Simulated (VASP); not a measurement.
Input of a VASP 6.6.1 run:

File POSCAR:

```
GaS
1.0
    3.5338397983      0.0000000000      0.0000000000
   -1.7669198992      3.0603950357      0.0000000000
    0.0000000000      0.0000000000     30.4000000000
  S               Ga
     4     4
Direct
     0.3333333300000021    0.6666666699999979    0.2993819240280835
     0.3333333300000021    0.6666666699999979    0.4497517648719724
     0.6666666699999979    0.3333333300000021    0.5502482351280276
     0.6666666699999979    0.3333333300000021    0.7006180759719165
     0.6666666699999979    0.3333333300000021    0.3349044217813850
     0.6666666699999979    0.3333333300000021    0.4141933370488765
     0.3333333300000021    0.6666666699999979    0.5858066629511235
     0.3333333300000021    0.6666666699999979    0.6650955782186150
```

File INCAR.step1:

```
ALGO     = Normal         # electronic algorithm
EDIFF    = 1E-8           # SCF threshold, eV
EDIFFG   = -0.002         # ionic threshold
ENCUT    = 600            # plane-wave cutoff, eV
IBRION   = 2              # ionic algorithm
ISIF     = 2              # what is computed and relaxed
ISMEAR   = 0              # smearing method
KPAR     = 4            
LASPH    = T              # aspherical terms in the spheres
LATTICE_CONSTRAINTS= .TRUE. .TRUE. .FALSE.
LCHARG   = F              # write CHGCAR
LREAL    = F              # projectors in reciprocal space
LWAVE    = F              # write WAVECAR
NELM     = 80             # most SCF steps
NSW      = 40             # ionic steps
PREC     = Accurate       # precision mode
SIGMA    = 0.03           # smearing width, eV
```

Contents of INCAR.step2:

```
ALGO     = Normal         # electronic algorithm
EDIFF    = 1E-8           # SCF threshold, eV
ENCUT    = 600            # plane-wave cutoff, eV
IBRION   = 6              # ionic algorithm
ISIF     = 2              # what is computed and relaxed
ISMEAR   = 0              # smearing method
KPAR     = 4            
LASPH    = T              # aspherical terms in the spheres
LATTICE_CONSTRAINTS= .TRUE. .TRUE. .FALSE.
LCHARG   = F              # write CHGCAR
LREAL    = F              # projectors in reciprocal space
LWAVE    = F              # write WAVECAR
NELM     = 80             # most SCF steps
NFREE    = 2            
NSW      = 1              # ionic steps
POTIM    = 0.015          # step
PREC     = Accurate       # precision mode
SIGMA    = 0.03           # smearing width, eV
```

KPOINTS

```
k-points
0
Gamma
  12 12 1
```

Potentials or basis: VASP PAW LDA potentials, release 64 (S, Ga_d).

Launch:

```console
$ cat potpaw_LDA.64/S/POTCAR potpaw_LDA.64/Ga_d/POTCAR > POTCAR
$ cp INCAR.step1 INCAR
$ mpirun -np 4 vasp_std > vasp.out
$ cp CONTCAR POSCAR
$ cp INCAR.step2 INCAR
$ mpirun -np 4 vasp_std > vasp.out
```

**Question.** What does it give for the highest phonon frequency at Γ, LO-TO splitting left out?

**Answer.** 367 cm⁻¹.

Phonon frequencies in cm⁻¹ (negative: imaginary):
```
              q point                                                                         frequencies
(0.000, 0.000, 0.000)  0 0 0 17 17 30 70 70 71 71 182 186 294 294 295 295 299 299 299 299 337 340 366 367
```

Cost: the LDA phonon run behind this took 71 min on 4 MPI ranks of Intel Xeon Platinum 8259CL (Skylake/Cascade Lake). The host was shared, so the time is rough.
